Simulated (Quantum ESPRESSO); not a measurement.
# LaN (P4/nmm) in Quantum ESPRESSO: notebook, part 3 of 4

Quantum ESPRESSO 7.5. Earlier steps stand in the parts before.

## 5. Phonons, WC

pw.in

```
&CONTROL
  calculation = 'scf'
  prefix = 'pwscf'
  outdir = './tmp'
  pseudo_dir = './pseudo'
  tprnfor = .true.
  tstress = .true.
  disk_io = 'low'
/
&SYSTEM
  ibrav = 0
  celldm(1) = 8
  nat = 4
  ntyp = 2
  ecutwfc = 45
  ecutrho = 360
  nbnd = 24
  input_dft = 'wc'
  occupations = 'smearing'
  smearing = 'fd'
  degauss = 0.00367493
/
&ELECTRONS
  conv_thr = 8d-10
  electron_maxstep = 120
  mixing_beta = 0.5
/
ATOMIC_SPECIES
La   138.9055 la_pbe_v1.uspp.F.UPF
N     14.0070 n_pbe_v1.2.uspp.F.UPF
CELL_PARAMETERS alat
  1.0531644475940   0.0000000000000   0.0000000000000
  0.0000000000000   1.0531644475940   0.0000000000000
  0.0000000000000   0.0000000000000   0.8872521630302
ATOMIC_POSITIONS crystal
La     0.0000000000    0.5000000000    0.7385100000
La     0.5000000000    0.0000000000    0.2614900000
N      0.0000000000    0.0000000000    0.0000000000
N      0.5000000000    0.5000000000    0.0000000000
K_POINTS automatic
4 4 6 1 1 1
```

relax.in

```
&CONTROL
  calculation = 'vc-relax'
  prefix = 'pwscf'
  outdir = './tmp'
  pseudo_dir = './pseudo'
  tprnfor = .true.
  tstress = .true.
  disk_io = 'low'
  nstep = 40
  forc_conv_thr = 0.0001
  etot_conv_thr = 1d-06
/
&SYSTEM
  ibrav = 0
  celldm(1) = 8
  nat = 4
  ntyp = 2
  ecutwfc = 45
  ecutrho = 360
  nbnd = 24
  input_dft = 'wc'
  occupations = 'smearing'
  smearing = 'fd'
  degauss = 0.00367493
/
&ELECTRONS
  conv_thr = 8d-10
  electron_maxstep = 120
  mixing_beta = 0.5
/
&IONS
  ion_dynamics = 'bfgs'
/
&CELL
  cell_dynamics = 'bfgs'
  press = 0
  press_conv_thr = 0.2
/
ATOMIC_SPECIES
La   138.9055 la_pbe_v1.uspp.F.UPF
N     14.0070 n_pbe_v1.2.uspp.F.UPF
CELL_PARAMETERS alat
  1.0531644475940   0.0000000000000   0.0000000000000
  0.0000000000000   1.0531644475940   0.0000000000000
  0.0000000000000   0.0000000000000   0.8872521630302
ATOMIC_POSITIONS crystal
La     0.0000000000    0.5000000000    0.7385100000
La     0.5000000000    0.0000000000    0.2614900000
N      0.0000000000    0.0000000000    0.0000000000
N      0.5000000000    0.5000000000    0.0000000000
K_POINTS automatic
4 4 6 1 1 1
```

gamma.in

```
&CONTROL
  calculation = 'bands'
  prefix = 'pwscf'
  outdir = './tmp'
  pseudo_dir = './pseudo'
  disk_io = 'low'
  verbosity = 'high'
/
&SYSTEM
  ibrav = 0
  celldm(1) = 8
  nat = 4
  ntyp = 2
  ecutwfc = 45
  ecutrho = 360
  nbnd = 24
  input_dft = 'wc'
  occupations = 'smearing'
  smearing = 'fd'
  degauss = 0.00367493
/
&ELECTRONS
  conv_thr = 1d-08
  electron_maxstep = 120
  mixing_beta = 0.5
  diago_full_acc = .true.
  startingwfc = 'random'
/
ATOMIC_SPECIES
La   138.9055 la_pbe_v1.uspp.F.UPF
N     14.0070 n_pbe_v1.2.uspp.F.UPF
CELL_PARAMETERS alat
  1.0413950928596   0.0000000000000   0.0000000000000
  0.0000000000000   1.0413950928596   0.0000000000000
  0.0000000000000   0.0000000000000   0.8568469171722
ATOMIC_POSITIONS crystal
La     0.0000000000    0.5000000000    0.7244450643
La     0.5000000000    0.0000000000    0.2755549357
N      0.0000000000    0.0000000000    0.0000000000
N      0.5000000000    0.5000000000    0.0000000000
K_POINTS crystal
1
0.0 0.0 0.0 1
```

scf2.in

```
&CONTROL
  calculation = 'scf'
  prefix = 'pwscf'
  outdir = './tmp'
  pseudo_dir = './pseudo'
  tprnfor = .true.
  tstress = .true.
  disk_io = 'low'
/
&SYSTEM
  ibrav = 0
  celldm(1) = 8
  nat = 4
  ntyp = 2
  ecutwfc = 45
  ecutrho = 360
  nbnd = 24
  input_dft = 'wc'
  occupations = 'fixed'
/
&ELECTRONS
  conv_thr = 1d-13
  electron_maxstep = 120
  mixing_beta = 0.5
  startingpot = 'file'
/
ATOMIC_SPECIES
La   138.9055 la_pbe_v1.uspp.F.UPF
N     14.0070 n_pbe_v1.2.uspp.F.UPF
CELL_PARAMETERS alat
  1.0413950928596   0.0000000000000   0.0000000000000
  0.0000000000000   1.0413950928596   0.0000000000000
  0.0000000000000   0.0000000000000   0.8568469171722
ATOMIC_POSITIONS crystal
La     0.0000000000    0.5000000000    0.7244450643
La     0.5000000000    0.0000000000    0.2755549357
N      0.0000000000    0.0000000000    0.0000000000
N      0.5000000000    0.5000000000    0.0000000000
K_POINTS automatic
4 4 6 1 1 1
```

ph.in

```
phonons of LaN
&INPUTPH
  prefix = 'pwscf'
  outdir = './tmp'
  tr2_ph = 1d-18
  fildyn = 'dyn'
  niter_ph = 90
  alpha_mix(1) = 0.7
  epsil = True
/
0.0000000000 0.0000000000 0.0000000000
```

dynmat.in

```
&INPUT
  fildyn = 'dyn'
  asr = 'crystal'
  lperm = .true.
  filout = 'dynmat.disp'
  fileig = 'dynmat.eig'
/
```

dynmat_lo.in

```
&INPUT
  fildyn = 'dyn'
  asr = 'crystal'
  filout = 'dynmat_lo.disp'
  fileig = 'dynmat_lo.eig'
  q(1) = 0
  q(2) = 0
  q(3) = 1
/
```

Potentials or basis: GBRV 1.5 PBE.

On the command line:

```
$ OMP_NUM_THREADS=1 mpirun -n 4 pw.x -nk 2 -in pw.in > pw.out
$ OMP_NUM_THREADS=1 mpirun -n 4 pw.x -nk 2 -in relax.in > relax.out
$ OMP_NUM_THREADS=1 mpirun -n 4 pw.x -in gamma.in > gamma.out
$ OMP_NUM_THREADS=1 mpirun -n 4 pw.x -nk 2 -in scf2.in > scf2.out
$ OMP_NUM_THREADS=1 mpirun -n 4 ph.x -nk 2 -in ph.in > ph.out
$ OMP_NUM_THREADS=1 mpirun -n 1 dynmat.x -in dynmat.in > dynmat.out
$ OMP_NUM_THREADS=1 mpirun -n 1 dynmat.x -in dynmat_lo.in > dynmat_lo.out
```

pw.out:

```text
This program is part of the open-source Quantum ESPRESSO suite
     for quantum simulation of materials; please cite
         "P. Giannozzi et al., J. Phys.:Condens. Matter 21 395502 (2009);
         "P. Giannozzi et al., J. Phys.:Condens. Matter 29 465901 (2017);
         "P. Giannozzi et al., J. Chem. Phys. 152 154105 (2020);
     in publications or presentations arising from this work. More details at

     IMPORTANT: XC functional enforced from input :
     Exchange-correlation= WC
                           (   1   4  11   4   0   0   0)
     Any further DFT definition will be discarded
     Please, verify this is what you really want

     Message from routine setup:
     using ibrav=0 with symmetry is DISCOURAGED, use correct ibrav instead

     K-points division:     npool     =       2
     Subspace diagonalization in iterative solution of the eigenvalue problem:
     a serial algorithm will be used

     --------------------
     sticks:   dense  smooth     PW     G-vecs:    dense   smooth      PW
     Min        1012     502    146                29048    10256    1606
     Max        1013     503    147                29051    10259    1607
     Sum        2025    1005    293                58099    20515    3213

     Using Slab Decomposition

     bravais-lattice index     =            0
     lattice parameter (alat)  =       8.0000  a.u.
     unit-cell volume          =     503.8594 (a.u.)^3
     number of atoms/cell      =            4
     number of atomic types    =            2
     number of electrons       =        32.00
     number of Kohn-Sham states=           24
     kinetic-energy cutoff     =      45.0000  Ry
     charge density cutoff     =     360.0000  Ry
     scf convergence threshold =      8.0E-10
     mixing beta               =       0.5000
     number of iterations used =            8  plain     mixing
     Exchange-correlation= WC
                           (   1   4  11   4   0   0   0)

     celldm(1)=   8.000000  celldm(2)=   0.000000  celldm(3)=   0.000000
     celldm(4)=   0.000000  celldm(5)=   0.000000  celldm(6)=   0.000000

     crystal axes: (cart. coord. in units of alat)
               a(1) = (   1.053164   0.000000   0.000000 )
               a(2) = (   0.000000   1.053164   0.000000 )
               a(3) = (   0.000000   0.000000   0.887252 )

     reciprocal axes: (cart. coord. in units 2 pi/alat)
               b(1) = (  0.949519  0.000000  0.000000 )
[... 46 lines left out ...]
                       cart. coord. in units 2pi/alat
        k(    1) = (   0.1186899   0.1186899   0.0939229), wk =   0.1666667
        k(    2) = (   0.1186899   0.1186899   0.2817688), wk =   0.1666667
        k(    3) = (   0.1186899   0.1186899   0.4696147), wk =   0.1666667
        k(    4) = (   0.1186899   0.3560697   0.0939229), wk =   0.3333333
        k(    5) = (   0.1186899   0.3560697   0.2817688), wk =   0.3333333
        k(    6) = (   0.1186899   0.3560697   0.4696147), wk =   0.3333333
        k(    7) = (   0.3560697   0.3560697   0.0939229), wk =   0.1666667
        k(    8) = (   0.3560697   0.3560697   0.2817688), wk =   0.1666667
        k(    9) = (   0.3560697   0.3560697   0.4696147), wk =   0.1666667

     Dense  grid:    58099 G-vectors     FFT dimensions: (  54,  54,  45)

     Smooth grid:    20515 G-vectors     FFT dimensions: (  36,  36,  32)

     Check: negative core charge=   -0.000001

     Initial potential from superposition of free atoms

     starting charge      31.9358, renormalised to      32.0000

     negative rho (up, down):  1.382E-01 0.000E+00
     Starting wfcs are   48 randomized atomic wfcs

     Self-consistent Calculation

     iteration #  1     ecut=    45.00 Ry     beta= 0.50
     Davidson diagonalization with overlap
     ethr =  1.00E-02,  avg # of iterations =  2.0

     negative rho (up, down):  1.331E-01 0.000E+00
[... 55 lines left out ...]
     total energy              =    -245.42316314 Ry
     estimated scf accuracy    <       0.00128485 Ry

     iteration #  8     ecut=    45.00 Ry     beta= 0.50
     Davidson diagonalization with overlap
     c_bands:  1 eigenvalues not converged
     ethr =  4.02E-06,  avg # of iterations = 11.8

     negative rho (up, down):  8.696E-02 0.000E+00

     total energy              =    -245.42375864 Ry
     estimated scf accuracy    <       0.00061937 Ry
[... 64 lines left out ...]
     iteration # 16     ecut=    45.00 Ry     beta= 0.50
     Davidson diagonalization with overlap
     ethr =  3.09E-12,  avg # of iterations =  4.0

     negative rho (up, down):  8.735E-02 0.000E+00

     End of self-consistent calculation

          k = 0.1187 0.1187 0.0939 (  2569 PWs)   bands (ev):

   -19.4737 -19.1427  -4.0172  -3.7816  -3.5360  -2.9709  -2.5742  -2.5683
     0.0651   0.8541   9.2173  10.2357  10.5233  10.7017  10.8674  11.7469
    13.8957  14.0882  14.6550  14.8032  15.1081  15.5451  15.6757  15.6796
[... 45 lines left out ...]
   -19.2338 -19.2181  -4.5118  -4.2687  -3.8129  -3.3462  -3.1951  -2.9800
     1.7481   1.8146   9.3583   9.8259  10.1852  10.5546  10.9706  11.4131
    14.6364  14.7635  14.7960  15.3051  15.6409  15.6701  15.7157  15.7821

     the Fermi energy is    12.7373 ev

!    total energy              =    -245.42374397 Ry
     estimated scf accuracy    <          4.5E-11 Ry
     smearing contrib. (-TS)   =      -0.00000000 Ry
     internal energy E=F+TS    =    -245.42374397 Ry

     The total energy is F=E-TS. E is the sum of the following terms:
     one-electron contribution =      -2.17005737 Ry
     hartree contribution      =      20.82977320 Ry
     xc contribution           =    -109.16207545 Ry
     ewald contribution        =    -154.92138435 Ry

     convergence has been achieved in  16 iterations

     negative rho (up, down):  8.735E-02 0.000E+00

     Forces acting on atoms (cartesian axes, Ry/au):

     atom    1 type  1   force =     0.00000000    0.00000000    0.00368971
     atom    2 type  1   force =     0.00000000    0.00000000   -0.00368971
     atom    3 type  2   force =     0.00000000    0.00000000    0.00000000
     atom    4 type  2   force =     0.00000000    0.00000000    0.00000000

     Total force =     0.005218     Total SCF correction =     0.000006

     Computing stress (Cartesian axis) and pressure

     negative rho (up, down):  8.735E-02 0.000E+00
          total   stress  (Ry/bohr**3)                   (kbar)     P=      -31.72
  -0.00022778   0.00000000   0.00000000          -33.51        0.00        0.00
   0.00000000  -0.00022778   0.00000000            0.00      -33.51        0.00
   0.00000000   0.00000000  -0.00019126            0.00        0.00      -28.14

=------------------------------------------------------------------------------=
   JOB DONE.
=------------------------------------------------------------------------------=
```

It took 3.7 min on 4 MPI ranks of Intel Xeon 6975P-C (Granite Rapids), shared host; peak memory 0.84 GiB.

Results:

- Free energy: -3339.1965 eV
- Relaxed volume: 17.63 Å³/atom
- Relaxed cell: a = 4.409 Å, b = 4.409 Å, c = 3.627 Å, α = 90.00°, β = 90.00°, γ = 90.00°
- Space group after relaxing (to 0.05 Å): P4/nmm (No. 129)
- Pressure after relaxing: 0.0 GPa
- Electronic dielectric tensor (diagonal): 11.33, 11.33, 7.94
- Born charges (mean of the diagonal): La +4.09; N -4.17 e
- Highest phonon frequency at Γ, LO-TO splitting left out: 424 cm⁻¹
- Static dielectric tensor (diagonal): 45.31, 45.31, 15.09

The path:
| step | energy change (eV) | largest force (eV/Å) | pressure (GPa) | volume (Å³) |
| --- | --- | --- | --- | --- |
| 1 | 0.0000 | 0.0949 | -3.17 | 74.66 |
| 2 | -0.0168 | 0.1196 | -1.29 | 73.46 |
| 3 | -0.0221 | 0.2259 | -0.09 | 72.57 |
| 4 | -0.0255 | 0.2295 | 0.35 | 72.01 |
| 5 | -0.0293 | 0.1935 | 0.53 | 71.54 |
| 6 | -0.0337 | 0.1136 | 0.53 | 70.97 |
| 7 | -0.0366 | 0.0078 | 0.28 | 70.38 |
| 8 | -0.0369 | 0.0235 | 0.09 | 70.44 |
| 9 | -0.0372 | 0.0219 | -0.08 | 70.52 |
| 10 | -0.0372 | 0.0110 | -0.06 | 70.52 |
| 11 | -0.0372 | 0.0014 | -0.02 | 70.50 |

Final structure:
```xyz
4
Lattice="4.4087 0.0000 0.0000 0.0000 4.4087 0.0000 0.0000 0.0000 3.6274" Properties=species:S:1:pos:R:3 pbc="T T T"
La    0.0000    2.2043    2.6278
La    2.2043    0.0000    0.9995
N     0.0000    0.0000    0.0000
N     2.2043    2.2043    0.0000
```

Phonon frequencies in cm⁻¹ (negative: imaginary):
| q point | frequencies |
| --- | --- |
| (0.000, 0.000, 0.000) | -1 0 0 156 156 157 215 275 275 337 424 424 |

Electronic dielectric tensor:
```
11.33  0.00  0.00
 0.00 11.33  0.00
 0.00  0.00  7.94
```

Born effective charge tensors (e):
atom 1, La
```
4.77 0.00 0.00
0.00 4.77 0.00
0.00 0.00 2.72
```
atom 2, La
```
4.77 0.00 0.00
0.00 4.77 0.00
0.00 0.00 2.72
```
atom 3, N
```
-4.89  0.00  0.00
 0.00 -4.89  0.00
 0.00  0.00 -2.73
```
atom 4, N
```
-4.89  0.00  0.00
 0.00 -4.89  0.00
 0.00  0.00 -2.73
```

Optical modes at Γ, degenerate ones joined, polar ones without the macroscopic field:
| cm⁻¹ | components | symmetry | active in | IR intensity, summed ((D/Å)²/amu) |
| --- | --- | --- | --- | --- |
| 156 | 2 | Eg | Raman | 0.00 |
| 157 | 1 | A1g | Raman | 0.00 |
| 215 | 1 | B1g | Raman | 0.00 |
| 275 | 2 | Eu | IR | 169.38 |
| 337 | 1 | A2u | IR | 26.93 |
| 424 | 2 | Eg | Raman | 0.00 |

Zone-centre frequencies without and with the macroscopic field along z (cm⁻¹):
|  | optical modes in rising order |
| --- | --- |
| without | 156 156 157 215 275 275 337 424 424 |
| with the field | 156 156 157 215 275 275 424 424 465 |

Static dielectric tensor, electrons and zone-centre modes:
```
45.31  0.00  0.00
 0.00 45.31  0.00
 0.00  0.00 15.09
```

Caveat: the mesh is thin for the dielectric tensor, Born charges and intensities, which usually come out too large; the potentials were made for another functional, which shifts forces and pressure; the Born charges break their sum rule by 0.16 e, a sign of too thin a mesh. The run has no spin-orbit coupling, so splittings on La are missing.

[end of part 3 of 4]
